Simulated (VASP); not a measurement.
# NbH2 (Fm-3m) in VASP: notebook, part 2 of 2

VASP 6.6.1. The steps go on from the part before.

### Step 3. Single point, PBE

Contents of INCAR:

```
PREC = Accurate
ENCUT = 520
EDIFF = 1E-6
ISMEAR = 0
SIGMA = 0.1
LREAL = F
LASPH = T
NELM = 100
ALGO = Normal
ISIF = 2
LWAVE = F
LCHARG = T
GGA = PE
LELF = T
LVHAR = T
NBANDS = 14
```

Contents of KPOINTS:

```
regular mesh
0
Gamma
  14 14 14
```

Contents of POSCAR:

```
NbH2
1.0
    0.0000000000      2.2799909903      2.2799909903
    2.2799909903      0.0000000000      2.2799909903
    2.2799909903      2.2799909903      0.0000000000
Nb H
1 2
Direct
    0.0000000000      0.0000000000      0.0000000000
    0.2500000000      0.2500000000      0.2500000000
    0.7500000000      0.7500000000      0.7500000000
```

Potentials or basis: VASP PAW PBE potentials, release 64 (Nb_sv, H).

Run with:

```bash
$ cat potpaw_PBE.64/Nb_sv/POTCAR potpaw_PBE.64/H/POTCAR > POTCAR
$ mpirun -np 1 vasp_std > vasp.out
```

OUTCAR:

```text
PREC = Accurate
   ENCUT = 520
   EDIFF = 1E-6
   ISMEAR = 0
   LREAL = F
   LASPH = T
   NELM = 100
   ISIF = 2
   GGA = PE

 ion  position               nearest neighbor table
   1  0.000  0.000  0.000-
   2  0.250  0.250  0.250-
   3  0.750  0.750  0.750-

  LATTYP: Found a face centered cubic cell.
 ALAT       =     4.5599819806

  Lattice vectors:

 A1 = (   0.0000000000,   2.2799909903,   2.2799909903)
 A2 = (   2.2799909903,   0.0000000000,   2.2799909903)
 A3 = (   2.2799909903,   2.2799909903,   0.0000000000)

Analysis of symmetry for initial positions (statically):
=====================================================================
 Subroutine PRICEL returns:
 Original cell was already a primitive cell.

 Routine SETGRP: Setting up the symmetry group for a
 face centered cubic supercell.

 Subroutine GETGRP returns: Found 48 space group operations
 (whereof 48 operations were pure point group operations)
 out of a pool of 48 trial point group operations.

The static configuration has the point symmetry O_h .

Analysis of symmetry for dynamics (positions and initial velocities):
=====================================================================
 Subroutine PRICEL returns:
 Original cell was already a primitive cell.

 Routine SETGRP: Setting up the symmetry group for a
 face centered cubic supercell.

 Subroutine GETGRP returns: Found 48 space group operations
 (whereof 48 operations were pure point group operations)
 out of a pool of 48 trial point group operations.

The dynamic configuration has the point symmetry O_h .

 Subroutine INISYM returns: Found 48 space group operations
 (whereof 48 operations are pure point group operations),
 and found     1 'primitive' translations

----------------------------------------------------------------------------------------

                                     Primitive cell

  volume of cell :      23.7044

  direct lattice vectors                    reciprocal lattice vectors
     0.000000000  2.279990990  2.279990990    -0.219299112  0.219299112  0.219299112
     2.279990990  0.000000000  2.279990990     0.219299112 -0.219299112  0.219299112
     2.279990990  2.279990990  0.000000000     0.219299112  0.219299112 -0.219299112

  length of vectors
     3.224394181  3.224394181  3.224394181     0.379837204  0.379837204  0.379837204

  position of ions in fractional coordinates (direct lattice)
     0.000000000  0.000000000  0.000000000
     0.250000000  0.250000000  0.250000000
     0.750000000  0.750000000  0.750000000

  ion indices of the primitive-cell ions
   primitive index   ion index
                 1           1
                 2           2
                 3           3

----------------------------------------------------------------------------------------

 KPOINTS: regular mesh

Automatic generation of k-mesh.
 Grid dimensions read from file:
 generate k-points for:   14   14   14

 Generating k-lattice:

  Cartesian coordinates                     Fractional coordinates (reciprocal lattice)
    -0.015664222  0.015664222  0.015664222     0.071428571  0.000000000  0.000000000
     0.015664222 -0.015664222  0.015664222     0.000000000  0.071428571  0.000000000
     0.015664222  0.015664222 -0.015664222     0.000000000  0.000000000  0.071428571
[... 41 lines left out ...]
   total plane-waves  NPLWV =  13824
   dimension x,y,z NGX =    24 NGY =   24 NGZ =   24
   dimension x,y,z NGXF=    48 NGYF=   48 NGZF=   48
   ions per type =               1   2
   NGX,Y,Z   is equivalent  to a cutoff of  12.37, 12.37, 12.37 a.u.
   NGXF,Y,Z  is equivalent  to a cutoff of  24.75, 24.75, 24.75 a.u.
 SYSTEM =  unknown system
   PREC   = accura    normal or accurate (medium, high low for compatibility)
   ISTART =      0    job   : 0-new  1-cont  2-samecut
   ICHARG =      2    charge: 1-file 2-atom 10-const
   ISPIN  =      1    spin polarized calculation?
   LNONCOLLINEAR =      F non collinear calculations
   LSORBIT =      F    spin-orbit coupling
   LASPH  =      T    aspherical Exc in radial PAW
   ENCUT  =  520.0 eV  38.22 Ry    6.18 a.u.   6.00  6.00  6.00*2*pi/ulx,y,z
   NELM   =    100;   NELMIN=  2; NELMDL= -5     # of ELM steps
   EDIFF  = 0.1E-05   stopping-criterion for ELM
   LREAL  =      F    real-space projection
   EDIFFG = 0.1E-04   stopping-criterion for IOM
   NSW    =      0    number of steps for IOM
   IBRION =     -1    ionic relax: 0-MD 1-quasi-New 2-CG
   NFREE  =      0    steps in history (QN), initial steepest desc. (CG)
   ISIF   =      2    stress and relaxation
   ISYM   =      2    0-nonsym 1-usesym 2-fastsym
   POTIM  = 0.5000    time-step for ionic-motion
   TEBEG  =    0.0;   TEEND  =   0.0 temperature during run
   PSTRESS=    0.0 pullay stress
   NELECT =      15.0000    total number of electrons
   NUPDOWN=      -1.0000    fix difference up-down
   EMIN   =  10.00;   EMAX   =-10.00  energy-range for DOS
   EFERMI =   0.00;   METHOD = LEGACY
   ISMEAR =     0;   SIGMA  =   0.10  broadening in eV -4-tet -1-fermi 0-gaus
   EFERMI_NEDOS =   21; number of points for ismear=-14 and -15
   IALGO  =     38    algorithm
   IMIX   =      4    mixing-type and parameters
     AMIX     =   0.40;   BMIX     =  1.00
     AMIX_MAG =   1.60;   BMIX_MAG =  1.00
  volume/ion in A,a.u.               =       7.90        53.32
  Fermi-wavevector in a.u.,A,eV,Ry     =   1.405493  2.655997 26.877105  1.975411
  Thomas-Fermi vector in A             =   2.527949
   LORBIT       =      0    0 simple, 1 ext, 2 COOP (PROOUT), +10 PAW based schemes
   GGA     = PE    functional components
   LHFCALC =     F    Hartree Fock is set to
   AEXX    =    0.0000 exact exchange contribution
   IVDW    =     0    specifies the selected vdW correction
   LEPSILON=     F    determine dielectric tensor
   LRPA    =     F    only Hartree local field effects (RPA)
 non-spin polarized calculation
 Gauss-broadening in eV      SIGMA  =   0.10
  energy-cutoff  :      520.00
  volume of cell :       23.70
 maximum number of plane-waves:       652
   NGX = 11   NGY = 11   NGZ = 11

 number of electron      15.0000000 magnetization

 Free energy of the ion-electron system (eV)
  ---------------------------------------------------
  ext. energy  EPLUGINS =         0.00000000
  ---------------------------------------------------
  free energy    TOTEN  =       -17.72621798 eV

  energy without entropy =      -17.72173530  energy(sigma->0) =      -17.72397664

 E-fermi :  10.0035     XC(G=0): -12.0302

 val. band max:       10.0025459067   @ k =   0.4286   0.2143   0.0000
 cond. band min:      10.0126932555   @ k =   0.2857   0.2143   0.0714
 fundamental gap:      0.0101473488
 Fermi energy:        10.0034997314

 k-point     1 :       0.0000    0.0000    0.0000
  band No.  band energies     occupation
      1     -45.4411      2.00000
      2     -21.2093      2.00000
      3     -21.2093      2.00000
      4     -21.2093      2.00000
      5      -0.7213      2.00000
      6       8.6498      2.00000
      7       8.6498      2.00000
      8       8.6498      2.00000
      9       8.7593      2.00000
     10      11.2520      0.00000
     11      11.2520      0.00000
     12      22.1932      0.00000
     13      23.3715      0.00000
     14      23.3715      0.00000
[... 377 lines left out ...]
      1     -45.3907      2.00000
      2     -21.5590      2.00000
      3     -21.2958      2.00000
      4     -21.2927      2.00000
      5       1.0595      2.00000
      6       4.4461      2.00000
      7       8.9710      2.00000
      8       9.5048      2.00000
      9      10.3796      0.00000
     10      11.8512      0.00000
     11      14.9580      0.00000
     12      18.9808      0.00000
     13      21.8436      0.00000
     14      23.4935      0.00000

 [... further k-points ...]

------------------------ aborting loop because EDIFF is reached ----------------------------------------

  FORCE on cell =-STRESS in cart. coord.  units (eV):
  Direction    XX          YY          ZZ          XY          YZ          ZX
  --------------------------------------------------------------------------------------
  -------------------------------------------------------------------------------------
  Total       -0.0672398     -0.0672398     -0.0672398      0.0000000      0.0000000      0.0000000
  in kB       -4.5447281     -4.5447281     -4.5447281      0.0000000      0.0000000      0.0000000
  external PRESSURE =      -4.5447281 kB  Pullay stress =       0.0000000 kB

 VOLUME and BASIS-vectors are now :
 -----------------------------------------------------------------------------
  energy-cutoff  :      520.00
  volume of cell :       23.70
      direct lattice vectors                 reciprocal lattice vectors
     0.000000000  2.279990990  2.279990990    -0.219299112  0.219299112  0.219299112
     2.279990990  0.000000000  2.279990990     0.219299112 -0.219299112  0.219299112
     2.279990990  2.279990990  0.000000000     0.219299112  0.219299112 -0.219299112

 POSITION                                       TOTAL-FORCE (eV/Angst)
 -----------------------------------------------------------------------------------
      0.00000      0.00000      0.00000         0.000000      0.000000      0.000000
      1.14000      1.14000      1.14000         0.000000     -0.000000      0.000000
      3.41999      3.41999      3.41999        -0.000000     -0.000000     -0.000000
 -----------------------------------------------------------------------------------
    total drift:                               -0.000000      0.000000      0.000000

  FREE ENERGIE OF THE ION-ELECTRON SYSTEM (eV)
  ---------------------------------------------------
  free  energy   TOTEN  =       -17.7262179791 eV

  energy  without entropy=      -17.7217352987  energy(sigma->0) =      -17.72397664
```

OSZICAR:

```text
N       E                     dE             d eps       ncg     rms          rms(c)
DAV:   1     0.118992664599E+03    0.11899E+03   -0.79159E+03  2928   0.105E+03
DAV:   2    -0.140839658678E+02   -0.13308E+03   -0.12594E+03  3392   0.369E+02
DAV:   3    -0.188323980311E+02   -0.47484E+01   -0.45120E+01  4276   0.614E+01
DAV:   4    -0.191481079391E+02   -0.31571E+00   -0.31465E+00  3852   0.144E+01
DAV:   5    -0.191554266933E+02   -0.73188E-02   -0.73175E-02  4190   0.194E+00    0.928E+00
DAV:   6    -0.178767977467E+02    0.12786E+01   -0.14074E+00  4536   0.138E+01    0.288E+00
DAV:   7    -0.177276859632E+02    0.14911E+00   -0.35850E-01  4830   0.580E+00    0.787E-01
DAV:   8    -0.177260220205E+02    0.16639E-02   -0.30973E-02  4002   0.210E+00    0.297E-01
DAV:   9    -0.177263145600E+02   -0.29254E-03   -0.30452E-03  4636   0.552E-01    0.793E-02
DAV:  10    -0.177262156774E+02    0.98883E-04   -0.26629E-04  3224   0.132E-01    0.175E-02
DAV:  11    -0.177262201357E+02   -0.44583E-05   -0.21026E-05  4096   0.384E-02    0.755E-03
DAV:  12    -0.177262183569E+02    0.17787E-05   -0.13973E-06  2554   0.144E-02    0.386E-03
DAV:  13    -0.177262179791E+02    0.37784E-06   -0.36337E-07  1660   0.649E-03
   1 F= -.17726218E+02 E0= -.17723977E+02  d E =-.448268E-02
```

Wall time 19 s (1 thread of Intel Xeon Platinum 8259CL at 2.50GHz (Skylake/Cascade Lake), shared host); peak memory 0.16 GiB.

Results:

| Quantity | Value |
| --- | --- |
| Free energy | -17.7262 eV |
| Pressure | -0.5 GPa |
| Band gap on the k mesh | none (metal or under the smearing width) |

Levels at points of the mesh, in eV from the Fermi level:
| k point | band 5 | band 6 | band 7 | band 8 | band 9 | band 10 | band 11 | band 12 |
| --- | --- | --- | --- | --- | --- | --- | --- | --- |
| (0.00, 0.00, 0.00) | -10.72 | -1.35 | -1.35 | -1.35 | -1.24 | 1.25 | 1.25 | 12.19 |
| (0.50, 0.00, 0.00) | -8.42 | -5.01 | -1.21 | -1.21 | 2.62 | 2.62 | 5.07 | 6.11 |
| (0.50, 0.50, 0.00) | -7.56 | -5.09 | -4.34 | 2.78 | 2.86 | 2.86 | 7.13 | 7.13 |

### Step 4. Relaxation of cell and atoms, PBE

Contents of INCAR:

```
PREC     = Accurate       # precision mode
ENCUT    = 600            # plane-wave cutoff, eV
EDIFF    = 1E-6           # SCF threshold, eV
ISMEAR   = 0              # smearing method
SIGMA    = 0.1            # smearing width, eV
LREAL    = F              # projectors in reciprocal space
LASPH    = T              # aspherical terms in the spheres
NELM     = 100            # most SCF steps
ALGO     = Fast           # electronic algorithm
ISIF     = 3              # what is computed and relaxed
LWAVE    = F              # write WAVECAR
LCHARG   = F              # write CHGCAR
GGA      = PE             # functional
IBRION   = 2              # ionic algorithm
NSW      = 90             # ionic steps
EDIFFG   = -0.02          # ionic threshold
```

KPOINTS is that of step 3.

Contents of POSCAR:

```
NbH2
1.0
    0.0000000000      2.2815000000      2.2815000000
    2.2815000000      0.0000000000      2.2815000000
    2.2815000000      2.2815000000      0.0000000000
Nb H
1 2
Direct
    0.0000000000      0.0000000000      0.0000000000
    0.2500000000      0.2500000000      0.2500000000
    0.7500000000      0.7500000000      0.7500000000
```

Run with:

```bash
$ cat potpaw_PBE.64/Nb_sv/POTCAR potpaw_PBE.64/H/POTCAR > POTCAR
$ mpirun -np 1 vasp_std > vasp.out
```

Wall time 96 s (1 thread of Intel Xeon Platinum 8259CL at 2.50GHz (Skylake/Cascade Lake), shared host); peak memory 0.19 GiB.

It converged, with:

* Free energy: -17.7275 eV
* Relaxed volume: 7.87 Å³/atom
* Relaxed cell: a = 3.221 Å, b = 3.221 Å, c = 3.221 Å, α = 60.00°, β = 60.00°, γ = 60.00°
* Space group after relaxing (to 0.05 Å): Fm-3m (No. 225)
* Energy gained by relaxing: 0.1 meV/atom
* Ionic steps: 2
* Pressure after relaxing: 0.2 GPa
* Band gap on the k mesh: none (metal or under the smearing width)

Step by step:
```csv
step,energy change (eV),largest force (eV/Å),pressure (GPa),volume (Å³)
1,0.0000,0.0000,-0.75,23.75
2,-0.0002,0.0000,0.22,23.62
```

Final structure:
```xyz
3
Lattice="0.0000 2.2774 2.2774 2.2774 0.0000 2.2774 2.2774 2.2774 0.0000" Properties=species:S:1:pos:R:3 pbc="T T T"
Nb    2.2774    2.2774    0.0000
H     1.1387    1.1387    1.1387
H     3.4162    3.4162    3.4162
```

Levels at points of the mesh, in eV from the Fermi level:
```csv
k point,band 5,band 6,band 7,band 8,band 9,band 10,band 11
"(0.00, 0.00, 0.00)",-10.74,-1.36,-1.36,-1.36,-1.25,1.25,1.25
"(0.50, 0.00, 0.00)",-8.44,-5.01,-1.21,-1.21,2.63,2.63,5.07
"(0.50, 0.50, 0.00)",-7.58,-5.09,-4.35,2.80,2.87,2.87,7.15
```

### Step 5. The runs side by side

| task | cell | k mesh | cutoff (eV) | mesh quality | gap on the mesh (eV) | pressure (GPa) |
| --- | --- | --- | --- | --- | --- | --- |
| single point | Fm-3m, 7.92 Å³/atom | 6 × 6 × 6 | 520 | coarse | none | -1.1 |
| single point | Fm-3m, 7.9 Å³/atom | 14 × 14 × 14 | 520 | not flagged | none | -0.5 |
| relaxation of cell and atoms | relaxed | 14 × 14 × 14 | 600 | not flagged | none | 0.2 |

Alike in all rows: level PBE; potentials or basis VASP PAW PBE potentials, release 64 (Nb_sv, H); no spin polarisation; smearing gaussian 0.1 eV.

Caveats: some runs use coarse meshes.

Total energies depend on the potentials used, so only differences within one code and one set of settings carry meaning.
